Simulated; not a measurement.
Crystal: AlP.

```
P Al
1.0
     0.00000    2.72550    2.72550
     2.72550    0.00000    2.72550
     2.72550    2.72550    0.00000
P Al
1 1
Direct
  0.75000 0.75000 0.75000
  0.00000 0.00000 0.00000
```

Base run:

```yaml
Program: an electronic-structure code
Functional: PBE
Potentials_or_basis: built-in PAW
Cutoff: "420 eV (not typed: the program's choice for these potentials)"
k_mesh: 8 × 8 × 8
Occupations: fermi-dirac, width 0.05 eV
Spin: no spin polarisation
```

Its results: band gap on the k mesh 1.57 eV, indirect (least direct gap 3.35 eV); pressure 2.7 GPa.

Problem. The run is repeated on the same cell with these changes: functional from PBE to LDA. What comes out?

Solution. Band gap on the k mesh 1.44 eV, indirect (least direct gap 3.15 eV); pressure -0.8 GPa.

LDA binds more tightly than PBE, so the same cell stands under less pressure.

Caveats: the PAW data sets come from PBE, with cores solved anew for the run's functional, which leaves a small shift of forces and pressure (some runs).

Wall time of the runs with 2 atoms in the input: PBE band structure, 2.6 s; LDA band structure, 3.5 s. They ran on one thread of Intel Xeon at 2.3 GHz. The times give a sense of scale, and aren't a controlled comparison. The hosts were shared with other jobs. The program was a development build.
